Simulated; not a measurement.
Which YAML input does this script hand to the engine? (unnamed code's Python interface)

The script, `scf_livs2.py`:
```python
"""SCF run for LiVS2."""

import warnings

import dft as az
from pymatgen.core import Lattice, Structure
from pymatgen.io.ase import AseAtomsAdaptor

warnings.simplefilter("ignore", az.DeckWarning)

pmg_structure = Structure(
    Lattice([(3.3803, 0.0, 0.0), (-1.69015, 2.927426, 0.0), (0.0, 0.0, 6.1381)]),
    ["Li", "V", "S", "S"],
    [
        (0.0, 0.0, 0.5),
        (0.0, 0.0, 0.0),
        (1 / 3, 2 / 3, 0.235),
        (2 / 3, 1 / 3, 0.765),
    ],
)
cell = az.Crystal.from_ase(AseAtomsAdaptor.get_atoms(pmg_structure)).moments(V=1.5)

# the calculation
calc = (
    cell.calculation()
    .scf(tolerance=1e-05)
    .occupations("tetrahedron")
    .kpoints(5, 5, 2)
    .spin(az.SpinTreatment.COLLINEAR)
    .basis(380)
    .functional("r2SCAN", dispersion="d3bj")
    .eigensolver("auto", mixed_precision=False)
    .band_table()
)
done = calc.run(threads=1, pin="off")
summary = done.report

energy = summary["free_energy_ev"]
print("LiVS2: {:.6f} eV = {:.6f} Ry = {:.6f} Ha".format(energy, energy / 13.605693, energy / 27.211386))
print("Fermi level {:.4f} eV, {} k-points, {} symmetry operations".format(summary["fermi_energy_ev"], summary["n_kpoints"], summary["n_symmetry_ops"]))

print(f"net moment {summary['magnetization_mub']:.3f} muB, absolute {summary['absolute_magnetization_mub']:.3f} muB")
for index, (site, m) in enumerate(zip(done.lattice.sites, summary["site_moments_mub"])):
    print(f"  {index:2d} {site.symbol:2s} {m:7.3f}")

edges = summary.get("band_edges_ev")
if edges:
    print(f"band edges on the mesh: {edges[0]:.3f} and {edges[1]:.3f} eV, gap {edges[1] - edges[0]:.3f} eV")
else:
    print("no band edges reported; Fermi level", round(summary["fermi_energy_ev"], 3), "eV")
```

```console
$ python scf_livs2.py
LiVS2: -4939.882406 eV = -363.074663 Ry = -181.537332 Ha
Fermi level 8.6725 eV, 10 k-points, 12 symmetry operations
net moment 2.000 muB, absolute 2.179 muB
   0 Li   0.005
   1 V    1.717
   2 S   -0.024
   3 S   -0.024
no band edges reported; Fermi level 8.673 eV
```

`input.yaml`:
```yaml
crystal:
  lattice:
    - [3.3803, 0.0, 0.0]
    - [-1.69015, 2.927426, 0.0]
    - [0.0, 0.0, 6.1381]
  atoms:
    - { symbol: Li, position: [0.0, 0.0, 0.5] }
    - { symbol: V, position: [0.0, 0.0, 0.0] }
    - { symbol: S, position: [0.3333333333333, 0.6666666666667, 0.235] }
    - { symbol: S, position: [0.6666666666667, 0.3333333333333, 0.765] }
basis:
  ecutwfc: 380.0
kpoints:
  mp_grid: { grid: [5, 5, 2] }
hamiltonian:
  xc: r2scan
  dispersion: d3bj
magnetization:
  spin_polarized: true
  per_species: { V: 1.5 }
scf:
  convergence: { dr2_threshold: 1.0e-05 }
  occupations: { method: tetrahedron }
  eigensolver: { kind: auto, mixed_precision: false }
output:
  eigenvalues: true
```

The program run on that file:
```console
$ dft run input.yaml --threads 1 --pin off --max-ram 3072MiB --backend cpu --events-out ev --progress --plain --runs-dir out
Warning: basis.ecutwfc = 380 eV is below the records' recommended 500 eV, and the density's cutoff is lower with it unless basis.ecutrho_ratio is high enough to keep the records' density cutoff: compare with a run at a higher cutoff
Warning: the engine holds no damping parameters fitted to this dispersion correction and functional, so the run takes those fitted to r2scan beside the three-body term, which d3bj leaves out (hamiltonian.dispersion, under Limitations)
band count auto-derived: 20 (N_el = 28.0; filled up to band 14; 19 by the electrons, moments and atoms)
Engine: dft, x86_64-unknown-linux-gnu
Pseudopotentials: kind: paw
Pseudopotential: Li, paw, valence charge 3, recommended cutoff 500 eV (meta_gga), Li.paw
Pseudopotential: V, paw, valence charge 13, recommended cutoff 500 eV (meta_gga), V.paw
Pseudopotential: S, paw, valence charge 6, recommended cutoff 500 eV (meta_gga), S.paw
Functional definition: r2SCAN
  parameter k0 = 0.174
  parameter k1 = 0.065
  parameter a1 = 4.9479
  exchange = r2scan_x(k0 = k0, k1 = k1, a1 = a1)
  correlation = r2scan_c
Crystal: 4 atoms, lattice volume = 60.740 Å³
Basis set: ecut = 380 eV, 1051 PW (Γ), exchange–correlation on 96×96×160 points (64 copies of the dense FFT grid, shifted against one another)
Bands: 20, of which v1, the nominal top of the filled ones, is band 14 counted from 1 (13 counted from 0)
Symmetry: 12 space group operations
Space group: P-3m1 (ITA 164), of the structure as read, at distance tolerance 3.9e-5 Å
Magnetic group: BNS 164.85 (UNI 1315), of the structure as read, at distance tolerance 3.9e-5 Å
k-points: 10 of 50
Non-local potential: Li, projectors of the file, l = 0: 3, l = 1: 2, l = 2: 1
Non-local potential: V, projectors of the file, l = 0: 3, l = 1: 2, l = 2: 3, l = 3: 1
Non-local potential: S, projectors of the file, l = 0: 2, l = 1: 2, l = 2: 2
PAW form: soft (Blöchl's): semilocal exchange-correlation on the pseudo side does not see the compensation charge
PAW frozen core: V, regenerated for the run's functional (the file was generated under x = pbe(κ = 0.804, μ = 0.2195149727645171), c = pbe(β = 0.06672455060314922))
PAW frozen core: S, regenerated for the run's functional (the file was generated under x = pbe(κ = 0.804, μ = 0.2195149727645171), c = pbe(β = 0.06672455060314922))
PAW one-centre angular grid: Li, 302 points (default); XC on 327 of its mesh's 2665 points in the sphere
PAW one-centre angular grid: V, 590 points (default); XC on 160 Gauss nodes
PAW one-centre angular grid: S, 302 points (default); XC on 160 Gauss nodes
Initial density: superposition of atomic densities (chi_scale 0.1, normalization cell, long waves kept (reshape's long-wave potential 0.01 eV rms))
Starting moments: Σ|m| = 1.5 μB on 1 of 4 sites
Initial wavefunctions: pseudopotential atomic-orbital guess
Functional: x = r2scan, c = r2scan; τ floored in thin density (d = 2e-4 eV/Å³)
SCF iter   1: F=—  HF=-4939.318686 eV  |F-HF|=—  |Δ(HF+E_count)|=         —  Δρ=3.75e-2 (↑3.75e-2 ↓2.02e-2)  dr2=2.13e0  dr2_τ=2.96e-2  dr2_m=1.45e-1  M=1.781 μB ∫|m|=1.983 μB  β_m=1.00  ethr=3.10e-3  ⟨swp⟩=5.4  Hψ=1826  notcnv=0
preconditioner: auto → Kerker (q_TF=auto, 2.398 Å⁻¹)  [metal: no gap  n_scr=22 (ndim 8)  ℏωp=20.2 eV  f_vac=0.000]
spin=Collinear: Kerker preconditioning applied to the charge; magnetization (m = ρ↑ − ρ↓) channel mixes plain (no charge-response kernel on spin).
SCF iter   2: F=—  HF=-4939.561157 eV  |F-HF|=—  |Δ(HF+E_count)|=   2.42e-1  Δρ=1.57e-2 (↑1.57e-2 ↓1.16e-2)  dr2=3.07e-1  dr2_τ=4.51e-3  dr2_m=2.49e-2  M=2.000 μB ∫|m|=2.168 μB  β_m=1.00  ethr=3.10e-3  ⟨swp⟩=2.9  Hψ=891  notcnv=0  defer=20  κ⁻¹=1.0e0(r=1)
SCF iter   3: F=—  HF=-4939.696832 eV  |F-HF|=—  |Δ(HF+E_count)|=   1.36e-1  Δρ=9.67e-3 (↑9.67e-3 ↓8.57e-3)  dr2=1.68e-1  dr2_τ=1.09e-3  dr2_m=1.38e-3  M=2.000 μB ∫|m|=2.199 μB  β_m=1.00  ethr=1.10e-3  ⟨swp⟩=2.0  Hψ=476  notcnv=0  defer=20  κ⁻¹=9.0e-3(r=2)
SCF iter   4: F=—  HF=-4939.803201 eV  |F-HF|=—  |Δ(HF+E_count)|=   1.06e-1  Δρ=3.11e-3 (↑3.11e-3 ↓2.53e-3)  dr2=1.67e-2  dr2_τ=3.88e-4  dr2_m=3.53e-4  M=2.000 μB ∫|m|=2.198 μB  β_m=0.30  ethr=5.98e-4  ⟨swp⟩=2.5  Hψ=682  notcnv=0  defer=20  κ⁻¹=1.2e-4(r=3)
SCF iter   5: F=—  HF=-4939.843373 eV  |F-HF|=—  |Δ(HF+E_count)|=   4.02e-2  Δρ=2.13e-3 (↑2.13e-3 ↓1.33e-3)  dr2=4.64e-3  dr2_τ=1.14e-4  dr2_m=6.88e-4  M=2.000 μB ∫|m|=2.219 μB  β_m=1.00  ethr=5.95e-5  ⟨swp⟩=2.4  Hψ=585  notcnv=0  defer=20  κ⁻¹=1.2e-4(r=4)
SCF iter   6: F=—  HF=-4939.861555 eV  |F-HF|=—  |Δ(HF+E_count)|=   1.82e-2  Δρ=2.28e-3 (↑2.28e-3 ↓9.18e-4)  dr2=4.14e-3  dr2_τ=4.14e-5  dr2_m=4.65e-4  M=2.000 μB ∫|m|=2.226 μB  β_m=1.00  ethr=1.66e-5  ⟨swp⟩=2.5  Hψ=851  notcnv=0  defer=20  κ⁻¹=4.9e-5(r=5)
SCF iter   7: F=—  HF=-4939.871872 eV  |F-HF|=—  |Δ(HF+E_count)|=   1.03e-2  Δρ=1.54e-3 (↑1.54e-3 ↓6.02e-4)  dr2=1.81e-3  dr2_τ=1.51e-5  dr2_m=1.86e-4  M=2.000 μB ∫|m|=2.226 μB  β_m=1.20  ethr=1.48e-5  ⟨swp⟩=2.5  Hψ=741  notcnv=0  defer=20
Mixer restart at iter 7: flushing history
spin-set hold released at iteration 7 (site moments contracting): the magnetisation degrees of freedom join the quasi-Newton model from the next iteration; the mixer history was flushed
SCF iter   8: F=—  HF=-4939.877132 eV  |F-HF|=—  |Δ(HF+E_count)|=   5.26e-3  Δρ=1.50e-3 (↑1.50e-3 ↓7.25e-4)  dr2=1.05e-3  dr2_τ=1.66e-5  dr2_m=1.07e-4  M=2.000 μB ∫|m|=2.223 μB  β_m=1.20  ethr=6.46e-6  ⟨swp⟩=2.5  Hψ=757  notcnv=0  defer=20  κ⁻¹=1.0e0(r=1)
SCF iter   9: F=—  HF=-4939.881051 eV  |F-HF|=—  |Δ(HF+E_count)|=   3.92e-3  Δρ=1.50e-3 (↑1.50e-3 ↓8.51e-4)  dr2=1.00e-3  dr2_τ=1.64e-5  dr2_m=6.08e-5  M=2.000 μB ∫|m|=2.219 μB  β_m=1.20  ethr=3.77e-6  ⟨swp⟩=2.0  Hψ=760  notcnv=0  defer=20  κ⁻¹=3.2e-2(r=2)
SCF iter  10: F=—  HF=-4939.883133 eV  |F-HF|=—  |Δ(HF+E_count)|=   2.08e-3  Δρ=1.38e-3 (↑1.38e-3 ↓8.69e-4)  dr2=8.64e-4  dr2_τ=1.44e-5  dr2_m=3.94e-5  M=2.000 μB ∫|m|=2.214 μB  β_m=1.20  ethr=3.57e-6  ⟨swp⟩=2.0  Hψ=744  notcnv=0  defer=20  κ⁻¹=2.1e-2(r=3)
SCF iter  11: F=—  HF=-4939.883011 eV  |F-HF|=—  |Δ(HF+E_count)|=   1.22e-4  Δρ=9.14e-4 (↑9.14e-4 ↓6.30e-4)  dr2=4.50e-4  dr2_τ=7.55e-6  dr2_m=1.65e-5  M=2.000 μB ∫|m|=2.193 μB  β_m=1.20  ethr=3.09e-6  ⟨swp⟩=3.0  Hψ=839  notcnv=0  defer=20  κ⁻¹=5.5e-3(r=4)
SCF iter  12: F=—  HF=-4939.883804 eV  |F-HF|=—  |Δ(HF+E_count)|=   7.92e-4  Δρ=4.41e-4 (↑4.41e-4 ↓2.55e-4)  dr2=8.05e-5  dr2_τ=2.14e-6  dr2_m=8.62e-6  M=2.000 μB ∫|m|=2.187 μB  β_m=1.20  ethr=1.61e-6  ⟨swp⟩=2.1  Hψ=778  notcnv=0  defer=20  κ⁻¹=3.4e-3(r=5)
SCF iter  13: F=—  HF=-4939.882965 eV  |F-HF|=—  |Δ(HF+E_count)|=   8.38e-4  Δρ=2.06e-4 (↑2.06e-4 ↓1.14e-4)  dr2=2.88e-5  dr2_τ=5.67e-7  dr2_m=4.09e-6  M=2.000 μB ∫|m|=2.184 μB  β_m=1.20  ethr=2.88e-7  ⟨swp⟩=3.0  Hψ=806  notcnv=0  defer=20  κ⁻¹=3.0e-3(r=6)
SCF iter  14: F=—  HF=-4939.882434 eV  |F-HF|=—  |Δ(HF+E_count)|=   5.32e-4  Δρ=7.78e-5 (↑7.78e-5 ↓7.31e-5)  dr2=8.60e-6  dr2_τ=1.20e-7  dr2_m=1.15e-7  M=2.000 μB ∫|m|=2.180 μB  β_m=1.20  ethr=3.57e-8  ⟨swp⟩=3.1  Hψ=1550  notcnv=0  κ⁻¹=1.1e-3(r=7)
SCF iter  15: F=—  HF=-4939.882419 eV  |F-HF|=—  |Δ(HF+E_count)|=   1.48e-5  Δρ=5.43e-5 (↑5.43e-5 ↓4.65e-5)  dr2=4.65e-6  dr2_τ=4.91e-8  dr2_m=2.58e-7  M=2.000 μB ∫|m|=2.179 μB  β_m=1.20  ethr=3.07e-8  ⟨swp⟩=2.0  Hψ=762  notcnv=0  κ⁻¹=5.2e-4(r=8)
SCF iter  16: F=—  HF=-4939.882262 eV  |F-HF|=—  |Δ(HF+E_count)|=   1.57e-4  Δρ=2.48e-5 (↑2.48e-5 ↓2.34e-5)  dr2=7.70e-7  dr2_τ=1.31e-8  dr2_m=3.54e-8  M=2.000 μB ∫|m|=2.178 μB  β_m=1.20  ethr=1.66e-8  ⟨swp⟩=3.5  Hψ=1002  notcnv=0  κ⁻¹=7.3e-4(r=8)
SCF iter  17: F=—  HF=-4939.882434 eV  |F-HF|=—  |Δ(HF+E_count)|=   1.72e-4  Δρ=1.86e-5 (↑1.86e-5 ↓8.70e-6)  dr2=1.39e-7  dr2_τ=4.67e-9  dr2_m=4.90e-8  M=2.000 μB ∫|m|=2.179 μB  β_m=1.20  ethr=2.75e-9  ⟨swp⟩=1.0  Hψ=1351  notcnv=0  κ⁻¹=2.1e-4(r=8)
SCF iter  18: F=-4939.882406 eV  HF=-4939.882406 eV  |F-HF|=8.70e-7  |Δ(HF+E_count)|=   2.85e-5  Δρ=1.01e-5 (↑1.01e-5 ↓5.21e-6)  dr2=4.06e-8  dr2_τ=1.58e-9  dr2_m=1.25e-8  M=2.000 μB ∫|m|=2.179 μB  ethr=4.97e-10  ⟨swp⟩=1.0  Hψ=1271  notcnv=0
SCF 1 converged in 18 iterations: F = -4939.882406 eV  dr2 = 4.06e-8
  greatest PAW one-centre occupation: 1.002 electrons in one spin orbital (limit 2), on the V atom at site 1 (counted from 0), in its partial waves of l = 1
this state was not tested for a lower state beside it, because cold or Methfessel-Paxton smearing, or corrected tetrahedra, fill the levels in a way that the test cannot read (fill_not_monotonic; see scf.lower_state_search)
SCF converged after 18 iterations
Magnetization: 2.0000 μB (15.0000 up, 13.0000 down)
Absolute magnetization: 2.1794 μB (∫|ρ↑−ρ↓|, with the PAW one-centre terms)
Spin contamination: 0.0388 ħ² per cell (⟨S²⟩ above its minimum at these occupations)
Per-site moments (μB) at R_I (Å): [(0.005024624067624979, 1.0479956818033151), (1.7167226457950415, 1.0010655087012585), (-0.02360633143287057, 1.0010655087012585), (-0.02360633143287028, 1.0010655087012585)]
Free energy (F): -4939.882406 eV
Harris-Foulkes:  -4939.882406 eV  (|F-HF|=8.70e-7)
Internal energy: -4939.870680 eV  (E = F + TS)
E sigma→0 (E₀):  -4939.882406 eV
Entropy (-TS):   -0.011727 eV (-2.932 meV/atom)
Fermi energy:    8.672509 eV
--- Per-component energies (eV) ---
  E_band       = -320.890419
  E_kinetic    = 574.801156
  E_local      = -1962.518387  (includes V_loc(G=0)·N_el)
  E_nonlocal   = -20.387241
  E_hartree    = 844.132362
  E_xc         = -322.731825
  E_vxc        = -390.555915  (∫ρ·V_xc dr)
  E_paw        = -2363.670885  (= ΣΔE_a)
  E_vpaw       = -232.353309  (= ΣTr[D̂ρ^β])
  E_aug_tail   = 0.000397  (compensation charges beyond the density's cutoff)
  E_vtau       = 21.858303  (kinetic-family band-sum trace: ∫τ·v_τ [+ j·A + Jᵃ·Aᵃ] dr)
  E_ewald      = -1688.278010
  E_disp       = -0.732932  (pairwise vdW)
  E_core_change = -0.485314  (= ΣΔE_core)
  E_smearing   = -0.011727  (= −TS)
  E_closure    = 0.000000  (closes the sum)
  Σ components = -4939.882406   (vs F -4939.882406, Δ=0.00e0)
--- Band table (eV; the first three rows and the last of 20) ---
  k-point 0 ↑: bands = ["-59.1804", "-38.6190", "-31.9766", "-31.8777", "-31.8777", "-6.2341", "-4.8820", "2.3200", "5.5593", "5.5593", "7.0809", "7.5109", "7.5109", "8.1503", "8.1623", "8.1623", "11.4243", "11.4243", "14.4305", "14.8108"]
  k-point 1 ↑: bands = ["-59.1804", "-38.6190", "-31.9765", "-31.8777", "-31.8777", "-6.0209", "-5.2189", "3.4337", "5.1228", "5.5793", "5.5793", "7.4976", "7.4976", "8.0870", "8.0870", "8.7355", "11.5811", "11.5811", "14.9152", "15.8422"]
  k-point 2 ↑: bands = ["-59.1782", "-38.6176", "-31.9719", "-31.9036", "-31.8839", "-5.7720", "-4.6655", "2.8469", "4.5075", "5.5366", "5.6288", "6.7064", "7.0701", "7.6284", "8.5859", "8.7467", "10.9185", "11.3081", "15.2223", "16.0550"]
  k-point 9 ↓: bands = ["-56.8637", "-38.6133", "-30.0133", "-29.4116", "-29.3744", "-4.3747", "-4.2496", "2.9896", "3.5259", "4.6581", "5.0925", "5.6277", "5.8498", "10.0487", "11.3328", "11.6091", "11.6266", "12.7315", "14.7910", "14.8084"]
```

Reading the output:
- These settings explore the input space; cutoff and mesh may be short of convergence.
- The cutoff lies under the one recommended for these potentials.
- The magnetic order follows from the starting moments and needn't be the lowest.
- Dispersion corrections can be off by several per cent in the lattices of metals, and by several GPa in the pressure at a fixed cell.
- For a metal this k-point mesh is coarse: on a finer one energies can move by several to tens of meV an atom and pressures by half a GPa or more, differences at one mesh by less.
- An absolute Fermi energy rests on an arbitrary zero of the periodic potential and has no direct meaning.
- With one magnetic atom the cell can hold only ferromagnetic order.
- r2SCAN tends to overestimate the moments of itinerant magnets.
- The structure is a deposited one; some such entries were measured under pressure or heat, so a shift against it needn't be the functional's error alone.
- Gaps and levels are Kohn-Sham values on a finite set of k-points.
- The script silences the warnings on its input, which a real study should read.
- Cost: of the order of 7 core-seconds.

(Lines on the test bed's own set-up are left out of the output.)
